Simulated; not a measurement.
**Rb$_{2}$SbCl$_{6}$: single run**

The command:

```bash
dft run input.yaml --threads 1 --pin off --max-ram 2560MiB --backend cpu --events-out ev --progress --plain --runs-dir out
```

Input:

```yaml
crystal:
  lattice:
    - [0.0, 5.127608, 5.127608]
    - [5.127608, 0.0, 5.127608]
    - [5.127608, 5.127608, 0.0]
  atoms:
    - { symbol: Sb, position: [0.0, 0.0, 0.0], spin: 2.0 }
    - { symbol: Cl, position: [0.7603, 0.2397, 0.2397] }
    - { symbol: Cl, position: [0.2397, 0.7603, 0.2397] }
    - { symbol: Cl, position: [0.2397, 0.7603, 0.7603] }
    - { symbol: Cl, position: [0.7603, 0.2397, 0.7603] }
    - { symbol: Cl, position: [0.2397, 0.2397, 0.7603] }
    - { symbol: Cl, position: [0.7603, 0.7603, 0.2397] }
    - { symbol: Rb, position: [0.25, 0.25, 0.25] }
    - { symbol: Rb, position: [0.75, 0.75, 0.75] }
  symmetry: { tolerance: 0.0003 }
kpoints:
  mp_grid: { grid: [3, 3, 3], shift: [0, 0, 0] }
scf:
  occupations: { method: fermi_dirac, width: 0.1452 }
  max_iter: 100
hamiltonian:
  pseudopotentials: { kind: paw }
  xc: r2scan
basis:
  ecutwfc: 500
output:
  forces: true
  stress: true
  eigenvalues: true
```

Origin of the cell: a database entry, scaled a little.

Output:

```
Error: inconsistent input (magnetization.spin_polarized): false but per-atom `spin:`, `per_species`, `initial_magnetization`, `magnetic_field`, or `spin_locking` is set
```

**Question.** What is wrong with this input?

**Answer.** It holds a moment without spin polarisation: `magnetization` left out; `crystal.atoms[0].spin` typed as 2.0. The input was rejected before any iteration.

Run time: the run behind this (9 atoms in its input) lasted 0.01 s of wall time on one thread of Intel Xeon Platinum 8375C (Ice Lake). The host was shared, so the time is rough. The program was a development build.
